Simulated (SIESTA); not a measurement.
The system is HgS.

```
CELL_PARAMETERS angstrom
0.00000 2.92585 2.92585
2.92585 0.00000 2.92585
2.92585 2.92585 0.00000
ATOMIC_POSITIONS crystal
Hg 0.00000 0.00000 0.00000
S 0.75000 0.75000 0.75000
```

Measurements of this composition are mostly on another form, of space group No. 152.

```yaml
Program: SIESTA 5.4.2
Task: relaxation of cell and atoms
Functional: PBE
Potentials_or_basis: PseudoDojo 0.4 standard (PBE files)
Basis: DZP (energy shift 0.005 Ry; two zetas on semicore shells)
Grid_cutoff: 800 Ry
Energy_shift: 0.005 Ry
k_mesh: 8 × 8 × 8
Occupations: fermi-dirac, width 0.05 eV
Spin: no spin polarisation
```

At the start: pressure 3.8 GPa; volume 25.05 Å³/atom.

Task: Where does the relaxation end?

Result: Over 5 steps the energy falls by 15.9 meV/atom and the volume is 26.44 Å³/atom (+5.5 %); space group F-43m (No. 216, to 0.05 Å).

Step by step:
```
step  energy change (eV)  largest force (eV/Å)  pressure (GPa)  volume (Å³)
   1              0.0000                0.0000            3.78        50.09
   2             -0.0033                0.0000            3.55        50.24
   3             -0.0317                0.0000            0.30        52.66
   4             -0.0319                0.0000           -0.07        52.94
   5             -0.0319                0.0000            0.02        52.87
```

Final structure:
```
CELL_PARAMETERS angstrom
0.00001 2.97894 2.97894
2.97894 0.00001 2.97894
2.97894 2.97894 0.00001
ATOMIC_POSITIONS crystal
Hg 0.00000 0.00000 0.00000
S 0.75000 0.75000 0.75000
```

Caveat: short orbitals over semicore shells can move pressures by several GPa; the basis of atomic orbitals isn't converged, which shifts pressures, moduli and gaps.

The PBE cell relaxation behind this (2 atoms in its input) took 13 s of wall time on 4 MPI ranks of Intel Xeon 6975P-C (Granite Rapids). The command was `mpirun -n 4 siesta HgS.fdf > HgS.out 2>&1`. The host was shared with other jobs, which can slow a run.
